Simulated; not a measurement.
Simulated. Plane-wave DFT: an element X is put into a periodic supercell of the crystal below and the atoms relax. X is one of the candidates, and is told by the neutral defect's formation energy over the elements (uncorrected), its moments where the run had spin, and its relaxed neighbours, eight at most.

```
cell
1.0
     2.2977   -6.9073    0.0000
     2.2977    6.9073    0.0000
     0.0000    0.0000    6.8016
La Ge
4 4
Direct
  0.9521 0.0479 0.7500
  0.0479 0.9521 0.2500
  0.7748 0.2252 0.2500
  0.2252 0.7748 0.7500
  0.5986 0.4014 0.5541
  0.4014 0.5986 0.0541
  0.4014 0.5986 0.4459
  0.5986 0.4014 0.9459
```

| quantity | value |
| --- | --- |
| host atoms in supercell | 32 |
| functional | PBE |
| wave cutoff | 420 eV |
| k mesh | 3, 2, 2 |
| k shift | 0, 0.5, 0.5 mesh steps |
| gaussian smearing | 0.05 eV |
| start displacement | 0.03 angstrom |
| electrons started on | no chosen atoms |
| candidate elements | F, Al, Ti, Sr, In, Ba |
| found formation energy | 2.295 eV |
| found largest move from host sites | 0.67 angstrom |

| supercell vector | supercell times a (host cell vectors) | supercell times b (host cell vectors) | supercell times c (host cell vectors) |
| --- | --- | --- | --- |
| A | -2 | -1 | 0 |
| B | 0 | 1 | 1 |
| C | 0 | 1 | -1 |

```csv
change element,change kind,change place a (host cell vectors),change place b (host cell vectors),change place c (host cell vectors)
X,on La,-0.0479,1.0479,-0.25
```

```json
{"found neighbour element": "Ge", "found neighbour distance (angstrom)": "2.846"}
{"found neighbour element": "Ge", "found neighbour distance (angstrom)": "2.847"}
{"found neighbour element": "Ge", "found neighbour distance (angstrom)": "2.903"}
{"found neighbour element": "Ge", "found neighbour distance (angstrom)": "2.903"}
{"found neighbour element": "La", "found neighbour distance (angstrom)": "3.411"}
{"found neighbour element": "La", "found neighbour distance (angstrom)": "3.454"}
{"found neighbour element": "La", "found neighbour distance (angstrom)": "3.454"}
{"found neighbour element": "La", "found neighbour distance (angstrom)": "3.69"}
```

Q: Which element is X?

A: Al.

Caveats: one random start near the defect, so other minima are possible; the supercell is small.

Wall time of the runs: PBE single point (32 atoms), 31 s; PBE cell relaxation (8 atoms), 76 s; PBE relaxation (32 atoms), 6.8 min. They ran on 8 threads of Arm Neoverse V1. Launch command: `dft run input.yaml --threads 8 --pin off --max-ram 14336MiB --backend cpu --events-out ev --progress --plain --runs-dir out`. The times give a sense of scale, and aren't a controlled comparison. The machines were shared, so the times are rough. The program was a development build.
